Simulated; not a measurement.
BP (F-43m), symmetry broken, then relaxed

The calculation used DFT PBE, scalar-relativistic, plane waves, PAW. The runs took a 420 eV cutoff, a Γ-centred 10×10×10 mesh and Gaussian smearing (0.05 eV). No spin polarisation. Energies are free energies at this smearing, counted from the undisturbed cell; pressure is positive in compression.

Zero of the scan (relaxed at this level):

```
B P
1.0
     0.00000    2.27415    2.27415
     2.27415    0.00000    2.27415
     2.27415    2.27415    0.00000
B P
1 1
Direct
  0.00000 0.00000 0.00000
  0.75000 0.75000 0.75000
```

The atoms are displaced (Å, in the unstrained cell):

```csv
atom,ux,uy,uz
B1,-0.101,0.023,0.029
P2,0.101,-0.023,-0.029
```

The cell is strained by (0.0100, -0.0087, 0.0160, 0.0288, 0.0048, 0.0051) (xx, yy, zz, yz, xz, xy; engineering shear). Cell and atoms are then relaxed.

Task: Does the relaxation return to the undisturbed structure?

Result: Yes (up to a choice of domain or origin): same space group and volume, and an energy 0.0 meV/atom from it. The disturbance itself cost 216.3 meV/atom. The final space group reads F-43m (tolerance 0.05 Å) and the volume changes by 0.01 %.

Final structure:

```
CELL_PARAMETERS angstrom
0.00005 2.27418 2.27447
2.27435 0.00016 2.27436
2.27435 2.27407 0.00015
ATOMIC_POSITIONS crystal
B 0.00000 0.99999 0.99999
P 0.75000 0.75001 0.75001
```

The relaxation, step by step (energy from the first step; small jumps at an unchanged geometry come where the plane waves are selected anew for the new cell):

```csv
step,ΔE (meV/atom),largest force component (eV/Å),pressure (GPa)
1,0.0,3.401,0.26
2,-160.4,1.326,-0.53
3,-214.4,0.191,1.96
4,-216.4,0.002,0.24
5,-216.4,0.000,0.00
6,-216.3,0.000,0.00
```

Frames along the relaxation (Å, eV/Å):

```xyz
2
Lattice="0.011 2.287 2.343 2.302 0.039 2.316 2.303 2.260 0.038" Properties=species:S:1:pos:R:3:forces:R:3 pbc="T T T" step=1
B    -0.102    0.023    0.030    3.401   -1.497   -1.599
P     3.564    3.416    3.493   -3.401    1.497    1.599
2
Lattice="0.044 2.242 2.239 2.284 -0.033 2.315 2.288 2.322 -0.036" Properties=species:S:1:pos:R:3:forces:R:3 pbc="T T T" step=2
B    -0.025    0.010    0.012    1.326   -0.702   -0.766
P     3.486    3.389    3.377   -1.326    0.702    0.766
2
Lattice="-0.010 2.275 2.270 2.265 0.003 2.257 2.264 2.260 0.005" Properties=species:S:1:pos:R:3:forces:R:3 pbc="T T T" step=3
B     0.003    0.002    0.002   -0.191   -0.059   -0.041
P     3.386    3.402    3.397    0.191    0.059    0.041
2
Lattice="0.000 2.273 2.273 2.273 0.000 2.273 2.273 2.273 0.000" Properties=species:S:1:pos:R:3:forces:R:3 pbc="T T T" step=4
B     0.000    0.000    0.000   -0.002   -0.002   -0.001
P     3.410    3.410    3.410    0.002    0.002    0.001
2
Lattice="0.000 2.274 2.274 2.274 0.000 2.274 2.274 2.274 0.000" Properties=species:S:1:pos:R:3:forces:R:3 pbc="T T T" step=5
B     0.000    0.000    0.000    0.000    0.000    0.000
P     3.412    3.411    3.412    0.000    0.000    0.000
2
Lattice="0.000 2.274 2.274 2.274 0.000 2.274 2.274 2.274 0.000" Properties=species:S:1:pos:R:3:forces:R:3 pbc="T T T" step=6
B     0.000    0.000    0.000    0.000    0.000    0.000
P     3.412    3.411    3.412    0.000    0.000    0.000
```

Cost: 3 runs of about 0.8 core-minutes in all, on AMD EPYC 9R14 (Zen 4) (shared hosts).